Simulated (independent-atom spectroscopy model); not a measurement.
Electron backscattering and penetration of KCo₂Se₂

Material: KCo₂Se₂, density 5.16 g/cm³ (from a DFT-relaxed cell). Simulated by single-scattering Monte Carlo in a thick homogeneous target (6000 tracks per energy, so values carry statistical noise): Dirac partial-wave elastic cross sections of free atoms and continuous slowing down by the Joy-Luo formula, without straggling or secondary electrons. Tracks are followed down to 3 % of the beam energy or 100 eV, whichever is larger.

Beam tilt 70° from the normal.

```tsv
beam (keV)	backscatter coefficient	mean exit energy / beam energy	depth holding 99 % of tracks (nm)	median deposition depth (nm)	radius holding 90 % of exits (nm)
5	0.58	0.80	160	38	100
15	0.59	0.82	950	240	580
50	0.59	0.83	7400	1900	4400
```

Run: 1.6 s of CPU time on 1 thread of Intel(R) Xeon(R) Processor @ 2.60GHz (shared host), peak memory 0.87 GiB.
